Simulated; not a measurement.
# NiH2O2 (P1): tuning algorithm

Aim: find the choice of algorithm that runs NiH2O2 fastest, at PBE. This setting moves, with any that are tied to it; all else stays.

Program: an electronic-structure code. These are calculated values, not measurements. Logs are shortened: lines on timing, memory, paths and dates and some standing lists are left out, and cuts for length are marked.

### 1 The cell of the first run

The typed cell holds 5 atoms: a = 3.127 Å, b = 3.127 Å, c = 4.606 Å, α = 90.00°, β = 90.00°, γ = 120.00°.

The cell isn't the ideal one: atoms moved at random, drawn with an rms of 0.05 Å.

### 2 With algorithm auto

The input, input.yaml:

```yaml
crystal:
  lattice:
    - [3.1268, 0.0, 0.0]
    - [-1.5634, 2.7078882326, 0.0]
    - [0.0, 0.0, 4.606]
  atoms:
    - { symbol: Ni, position: [0.013597, 0.017482, 0.006199], spin: 1.0 }
    - { symbol: O, position: [0.669433, 0.333054, 0.776496] }
    - { symbol: O, position: [0.343825, 0.676716, 0.208343] }
    - { symbol: H, position: [0.653348, 0.329928, 0.556748] }
    - { symbol: H, position: [0.341177, 0.663815, 0.44521] }
hamiltonian:
  xc: pbe
  pseudopotentials: { kind: nc, accuracy: standard }
magnetization:
  spin_polarized: true
kpoints:
  mp_grid: { grid: [7, 7, 4] }
scf:
  occupations: { method: fermi_dirac, width: 0.1 }
  algorithm: auto
output:
  forces: true
  stress: true
  eigenvalues: true
```

Potentials or basis: PseudoDojo standard (PBE files).

The run is started by

```sh
$ dft run input.yaml --threads 16 --pin off --max-ram 65536MiB --backend cpu --events-out ev --progress --plain --runs-dir out
```

It took 13 s on 16 threads of Arm Neoverse N1, host not shared; peak memory 1.1 GiB.

Results (log left out):

* Free energy: -5497.0946 eV
* Pressure: -4.2 GPa
* Largest force: 4.089 eV/Å
* Band gap on the k mesh: 1.12 eV, indirect (least direct gap 1.49 eV)
* Net moment: 2.00 μB per cell
* Absolute moment: 2.04 μB per cell
* Site moments: Ni +1.58; O +0.08, +0.10; H +0.00 μB

### 3 With algorithm density_mixing

input.yaml, as its differences from that of step 2:

```diff
@@ -20,3 +20,3 @@
   occupations: { method: fermi_dirac, width: 0.1 }
-  algorithm: auto
+  algorithm: density_mixing
 output:
```

Potentials or basis: PseudoDojo standard (PBE files).

The run is started by

```sh
$ dft run input.yaml --threads 16 --pin off --max-ram 65536MiB --backend cpu --events-out ev --progress --plain --runs-dir out
```

Run time: 13 s. Hardware: 16 threads of Arm Neoverse N1, host not shared; peak memory 1.1 GiB.

Results (log left out):

```yaml
Free_energy: -5497.0946 eV
Pressure: -4.2 GPa
Largest_force: 4.089 eV/Å
Band_gap_on_the_k_mesh: 1.12 eV, indirect (least direct gap 1.49 eV)
Net_moment: 2.00 μB per cell
Absolute_moment: 2.04 μB per cell
Site_moments: Ni +1.58; O +0.08, +0.10; H +0.00 μB
```

### 4 With algorithm direct_min

input.yaml, as its differences from that of step 3:

```diff
@@ -20,3 +20,3 @@
   occupations: { method: fermi_dirac, width: 0.1 }
-  algorithm: density_mixing
+  algorithm: direct_min
 output:
```

Potentials or basis: PseudoDojo standard (PBE files).

The run is started by

```sh
$ dft run input.yaml --threads 16 --pin off --max-ram 65536MiB --backend cpu --events-out ev --progress --plain --runs-dir out
```

Log:

```text
Warning: RAYON_NUM_THREADS=56 ignored (pool sized by the plan → 16); use --threads N
Engine: dft, aarch64-unknown-linux-gnu
Pseudopotentials: kind: nc
Pseudopotential: Ni, nc, valence charge 18, recommended cutoff 1333.357926 eV (normal), Ni.nc.paw (PseudoDojo's, or run here from an input of PseudoDojo's; its table is named by hamiltonian.pseudopotentials.accuracy)
Pseudopotential: O, nc, valence charge 6, recommended cutoff 1142.878222 eV (normal), O.nc.paw (PseudoDojo's, or run here from an input of PseudoDojo's; its table is named by hamiltonian.pseudopotentials.accuracy)
Pseudopotential: H, nc, valence charge 1, recommended cutoff 979.609905 eV (normal), H.nc.paw (PseudoDojo's, or run here from an input of PseudoDojo's; its table is named by hamiltonian.pseudopotentials.accuracy)
Functional definition: PBE
  parameter kappa = 0.804
  parameter beta = 0.06672455060314922
  exchange = pbe_x(kappa = kappa, mu = beta*pi^2/3)
  correlation = pbe_c(beta = beta)
Crystal: 5 atoms, lattice volume = 38.999 Å³
Basis set: ecut = 1333.357926 eV, 4311 PW (Γ), exchange–correlation on 80×80×120 points (8 copies of the dense FFT grid, shifted against one another)
Bands: 22, of which v1, the nominal top of the filled ones, is band 16 counted from 1 (15 counted from 0)
Symmetry: 1 space group operations
Space group: P1 (ITA 1), of the structure as read, at distance tolerance 3.4e-5 Å
Magnetic group: BNS 1.1 (UNI 1), of the structure as read, at distance tolerance 3.4e-5 Å
k-points: 99 of 196 (time reversal used)
Non-local potential: Ni, projectors of the file, l = 0: 2, l = 1: 2, l = 2: 2
Non-local potential: O, projectors of the file, l = 0: 2, l = 1: 2, l = 2: 1
Non-local potential: H, projectors of the file, l = 0: 2, l = 1: 1
Initial density: superposition of atomic densities (chi_scale 0.1, normalization cell, long waves kept (reshape's long-wave potential 0.14 eV rms))
Starting moments: Σ|m| = 1 μB on 1 of 5 sites
Initial wavefunctions: pseudopotential atomic-orbital guess
Functional: x = pbe(κ = 0.804, μ = 0.2195149727645171), c = pbe(β = 0.06672455060314922)
SCF iter   1: F=—  HF=-5506.759704 eV  |F-HF|=—  |Δ(HF+E_count)|=         —  Δρ=2.52e-1 (↑1.40e-1 ↓2.52e-1)  dr2=5.43e1  dr2_m=1.33e0  M=0.159 μB ∫|m|=0.177 μB  β_m=0.30  ethr=1.00e-1  ⟨swp⟩=5.4  Hψ=14528  notcnv=0
preconditioner: auto → none  [metal: Δε(μ)=0.005 eV  Ē_g=15.568 eV  σ=0.100 eV  W_gap=0.01  n_scr=8 (ndim 8)  ℏωp=29.1 eV  f_vac=0.003  D(μ)=2.16/eV (n_scr^D=22)  sad-step TF]
SCF iter   2: F=—  HF=-5497.802420 eV  |F-HF|=—  |Δ(HF+E_count)|=    8.96e0  Δρ=8.22e-2 (↑5.08e-2 ↓8.22e-2)  dr2=5.54e0  dr2_m=2.63e-1  M=0.704 μB ∫|m|=0.705 μB  β_m=0.30  ethr=1.00e-1  ⟨swp⟩=2.8  Hψ=8977  notcnv=0
SCF iter   3: F=—  HF=-5496.645740 eV  |F-HF|=—  |Δ(HF+E_count)|=    1.16e0  Δρ=8.37e-2 (↑3.79e-2 ↓8.37e-2)  dr2=7.77e-1  dr2_m=7.08e-1  M=1.226 μB ∫|m|=1.227 μB  β_m=1.00  ethr=1.73e-2  ⟨swp⟩=3.3  Hψ=10323  notcnv=0  defer=8
SCF iter   4: F=—  HF=-5496.901651 eV  |F-HF|=—  |Δ(HF+E_count)|=   2.56e-1  Δρ=7.67e-2 (↑3.82e-2 ↓7.67e-2)  dr2=3.47e-1  dr2_m=9.01e-1  M=1.947 μB ∫|m|=1.953 μB  β_m=1.00  ethr=2.43e-3  ⟨swp⟩=3.3  Hψ=10060  notcnv=0  defer=10
SCF iter   5: F=—  HF=-5497.096109 eV  |F-HF|=—  |Δ(HF+E_count)|=   1.94e-1  Δρ=2.71e-2 (↑1.65e-2 ↓2.71e-2)  dr2=9.82e-2  dr2_m=2.92e-2  M=1.999 μB ∫|m|=2.027 μB  β_m=1.00  ethr=1.08e-3  ⟨swp⟩=2.6  Hψ=9275  notcnv=0  defer=6
SCF iter   6: F=—  HF=-5497.101113 eV  |F-HF|=—  |Δ(HF+E_count)|=   5.00e-3  Δρ=8.00e-3 (↑7.16e-3 ↓8.00e-3)  dr2=3.06e-2  dr2_m=8.46e-4  M=1.999 μB ∫|m|=2.033 μB  β_m=0.30  ethr=3.07e-4  ⟨swp⟩=3.1  Hψ=10249  notcnv=0  defer=11
Mixer restart at iter 6: flushing history
spin-set hold released at iteration 6 (site moments contracting): the magnetisation degrees of freedom join the quasi-Newton model from the next iteration; the mixer history was flushed
SCF iter   7: F=—  HF=-5497.095343 eV  |F-HF|=—  |Δ(HF+E_count)|=   5.77e-3  Δρ=4.19e-3 (↑3.18e-3 ↓4.19e-3)  dr2=4.88e-3  dr2_m=3.63e-4  M=2.000 μB ∫|m|=2.036 μB  ethr=9.55e-5  ⟨swp⟩=3.0  Hψ=8622  notcnv=0  defer=6
Mixer restart at iter 7: flushing history
iter 8 solved again at ethr=3.36e-7 eV; its pass at ethr=1.53e-5 eV (dr2=1.07e-4 eV) is discarded
SCF iter   8: F=—  HF=-5497.094613 eV  |F-HF|=—  |Δ(HF+E_count)|=   7.30e-4  Δρ=5.17e-4 (↑5.17e-4 ↓5.16e-4)  dr2=1.15e-4  dr2_m=1.68e-5  M=2.000 μB ∫|m|=2.038 μB  ethr=3.36e-7  ⟨swp⟩=3.0  Hψ=16978  notcnv=0  defer=3
SCF iter   9: F=—  HF=-5497.094577 eV  |F-HF|=—  |Δ(HF+E_count)|=   3.61e-5  Δρ=8.24e-5 (↑8.24e-5 ↓4.90e-5)  dr2=2.39e-6  dr2_m=5.38e-7  M=2.000 μB ∫|m|=2.038 μB  ethr=3.36e-7  ⟨swp⟩=3.0  Hψ=7997  notcnv=0  defer=1
SCF iter  10: F=—  HF=-5497.094577 eV  |F-HF|=—  |Δ(HF+E_count)|=   3.02e-7  Δρ=9.40e-6 (↑9.30e-6 ↓9.40e-6)  dr2=4.61e-9  dr2_m=2.56e-8  M=2.000 μB ∫|m|=2.038 μB  ethr=7.45e-9  ⟨swp⟩=3.0  Hψ=8832  notcnv=0  defer=1
SCF iter  11: F=-5497.094577 eV  HF=-5497.094577 eV  |F-HF|=2.55e-11  |Δ(HF+E_count)|=   1.50e-8  Δρ=1.43e-6 (↑1.43e-6 ↓1.40e-6)  dr2=2.48e-10  dr2_m=5.85e-10  M=2.000 μB ∫|m|=2.038 μB  ethr=1.44e-11  ⟨swp⟩=4.0  Hψ=11708  notcnv=0  defer=2
iter 12 did not close the SCF: its close was put off until two iterations running show no level that it waits for move by more than its bar (scf_convergence_deferred on its scf_iter line)
SCF iter  12: F=-5497.094577 eV  HF=-5497.094577 eV  |F-HF|=2.00e-11  |Δ(HF+E_count)|=  1.27e-11  Δρ=1.45e-6 (↑1.45e-6 ↓1.41e-6)  dr2=2.49e-10  dr2_m=6.05e-10  M=2.000 μB ∫|m|=2.038 μB  ethr=1.75e-12 (applied; sched 1.00e-12)  ⟨swp⟩=4.9  Hψ=14266  notcnv=0
iter 13 did not close the SCF: its close was put off until two iterations running show no level that it waits for move by more than its bar (scf_convergence_deferred on its scf_iter line)
SCF iter  13: F=-5497.094577 eV  HF=-5497.094577 eV  |F-HF|=4.55e-12  |Δ(HF+E_count)|=  1.86e-10  Δρ=3.27e-7 (↑3.05e-7 ↓3.27e-7)  dr2=2.03e-11  dr2_m=2.46e-11  M=2.000 μB ∫|m|=2.038 μB  ethr=1.11e-12 (applied; sched 1.00e-12)  ⟨swp⟩=3.0  Hψ=9952  notcnv=0
SCF iter  14: F=-5497.094577 eV  HF=-5497.094577 eV  |F-HF|=1.82e-12  |Δ(HF+E_count)|=  1.64e-11  Δρ=4.14e-8 (↑1.98e-8 ↓4.14e-8)  dr2=4.88e-13  dr2_m=2.44e-13  M=2.000 μB ∫|m|=2.038 μB  ethr=1.00e-12  ⟨swp⟩=2.0  Hψ=7581  notcnv=0
SCF 1 converged in 14 iterations: F = -5497.094577 eV  dr2 = 4.88e-13
SCF converged after 14 iterations
Magnetization: 1.9996 μB (16.9998 up, 15.0002 down)
Absolute magnetization: 2.0382 μB (∫|ρ↑−ρ↓|)
Spin contamination: 0.0028 ħ² per cell (⟨S²⟩ above its minimum at these occupations)
Per-site moments (μB) at R_I (Å): [(1.5832883553773827, 0.8305092106973471), (0.08098928642112832, 0.41795022525496933), (0.10260120770138534, 0.4502987427585028), (0.0021010311735028967, 0.41795022525496933), (0.0008023065499162778, 0.4502987427585028)]
Free energy (F): -5497.094577 eV
Harris-Foulkes:  -5497.094577 eV  (|F-HF|=1.82e-12)
Internal energy: -5497.094042 eV  (E = F + TS)
E sigma→0 (E₀):  -5497.094309 eV
Entropy (-TS):   -0.000535 eV (-0.107 meV/atom)
Fermi energy:    8.211908 eV
--- Per-component energies (eV) ---
  E_band       = -492.267144
  E_kinetic    = 2788.490018
  E_local      = -6020.237941  (includes V_loc(G=0)·N_el)
  E_nonlocal   = -871.801498
  E_hartree    = 2246.745539
  E_xc         = -829.188372
  E_vxc        = -882.208850  (∫ρ·V_xc dr)
  E_ewald      = -2811.101788
  E_smearing   = -0.000535  (= −TS)
  E_closure    = 0.000000  (closes the sum)
  Σ components = -5497.094577   (vs F -5497.094577, Δ=0.00e0)
--- Forces (eV/Å), atoms counted from 1 ---
  atom   1  Ni    -0.01032768    -0.32909354    -0.66539999
  atom   2  O     -0.10035379     0.19027897    -1.66220635
  atom   3  O      0.04955351    -0.01425108     4.08908255
  atom   4  H      0.16585189     0.00177134     1.75710567
  atom   5  H     -0.10472481     0.15129359    -3.51858911
  max |Σ_I F_I| component: 7.23e-6 eV/Å
--- Stress (GPa, compression-positive) ---
        4.498940      -0.285361      -0.907133
       -0.285361       4.433259       0.286186
       -0.907133       0.286186     -21.425701
  P = ⅓ Tr σ = -4.1645 GPa (-41.645 kbar)
--- Band table (eV; the first three rows and the last of 198) ---
  k-point 0 ↑: bands = ["-96.3544", "-56.8324", "-56.8310", "-56.7437", "-12.8911", "-11.4205", "-1.8127", "2.3003", "2.3207", "2.4956", "5.0224", "5.1434", "5.6669", "5.7115", "6.0554", "7.4898", "7.5401", "9.2291", "13.4808", "17.1376", "21.9479", "22.3501"]
  k-point 1 ↑: bands = ["-96.3544", "-56.8324", "-56.8310", "-56.7437", "-12.7101", "-11.6754", "-1.2977", "1.6597", "2.3423", "2.3539", "4.9553", "5.0666", "5.6680", "5.7110", "6.0436", "7.5512", "7.5965", "10.1651", "13.7904", "16.4942", "19.7789", "22.2330"]
  k-point 2 ↑: bands = ["-96.3544", "-56.8324", "-56.8310", "-56.7437", "-12.2905", "-12.1661", "-0.2714", "0.4045", "2.3647", "2.3760", "4.8905", "4.9935", "5.6670", "5.7091", "6.0283", "7.6105", "7.6516", "11.4095", "13.5759", "16.5294", "18.0006", "22.1309"]
  k-point 98 ↓: bands = ["-94.5492", "-54.8634", "-54.8599", "-54.8433", "-11.8066", "-11.3043", "-0.3992", "0.8698", "2.6947", "3.4803", "3.6964", "4.4449", "6.8500", "7.2058", "7.2578", "8.9559", "9.4859", "12.9825", "15.2927", "16.6679", "17.3326", "20.2816"]
```

It took 39 s on 16 threads of Arm Neoverse N1, host not shared; peak memory 1.9 GiB.

What came out:

* Free energy: -5497.0946 eV
* Pressure: -4.2 GPa
* Largest force: 4.089 eV/Å
* Band gap on the k mesh: 1.12 eV, indirect (least direct gap 1.49 eV)
* Net moment: 2.00 μB per cell
* Absolute moment: 2.04 μB per cell
* Site moments: Ni +1.58; O +0.08, +0.10; H +0.00 μB

### 5 Summary

| algorithm | energy less the last converged row (meV/atom) | SCF cycles | wall time (s) | peak memory (GiB) |
| --- | --- | --- | --- | --- |
| auto | 0.00 | 15 | 13 | 1.1 |
| density_mixing | 0.00 | 15 | 13 | 1.1 |
| direct_min | 0.00 | 14 | 39 | 1.9 |

Fastest here: auto (13 s), level within noise with density_mixing; slowest of those that converged: direct_min (39 s). These are single runs, one after another on one machine, so differences under about a fifth mean little.

Caveats: odd divisions of the mesh miss points on the zone boundary, where band edges often lie, so the gap on the mesh can be too wide; a cell with one magnetic atom can't hold antiferromagnetic order, which such compounds often take.
